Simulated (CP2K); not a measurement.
CuO:

```
CELL_PARAMETERS angstrom
2.99327 0.00000 0.00000
1.49663 2.59225 0.00000
1.49663 0.86408 4.88799
ATOMIC_POSITIONS crystal
Cu 0.50389 0.47699 0.48801
Cu 0.00389 0.97699 0.98801
O 0.74611 0.77301 0.76199
O 0.24611 0.27301 0.26199
```

The cell comes from a database or a generator and needn't be the stable form of this composition.

The cell isn't the ideal one: atoms moved 0.2 Å in one direction.

Base run:

| Item | Value |
| --- | --- |
| Program | CP2K 2026.2 |
| Functional | rev-vdW-DF2 |
| Potentials or basis | POTENTIAL_UZH Cu GTH-PBE-q11, O GTH-PBE-q6; TZVP-MOLOPT-PBE-GTH basis |
| Density cutoff | 11565 eV |
| k mesh | 10 × 10 × 6 |
| Occupations | fermi-dirac, width 0.05 eV |
| Spin | no spin polarisation |

Its results: band gap on the k mesh none (metal or under the smearing width); pressure 6.1 GPa; largest force 1.372 eV/Å.

Q: After a change of settings the same cell gave: band gap on the k mesh none (metal or under the smearing width); pressure -4.9 GPa; largest force 1.195 eV/Å. Which change was it?
A. functional from rev-vdW-DF2 to LDA
B. functional from rev-vdW-DF2 to PBE
C. functional from rev-vdW-DF2 to PBEsol
D. functional from rev-vdW-DF2 to optB88-vdW

A: A.

Caveats: the potentials were made for another functional, which shifts forces and pressure; the basis of atomic orbitals isn't converged, which shifts pressures, moduli and gaps; the run has no spin polarisation; semilocal functionals often make such compounds metallic where correlation or magnetic order opens a gap, which also shifts bond lengths.

Time and hardware: 7 timed runs behind this (inputs of 4 atoms) needed 3 to 6.1 min of wall time each (median 3.3 min), on 2 MPI ranks of Arm Neoverse V1. Launch command: `OMP_NUM_THREADS=1 mpirun -n 2 cp2k.psmp -i cuo_charges.inp -o cuo_charges.out`. The hosts were shared with other jobs.
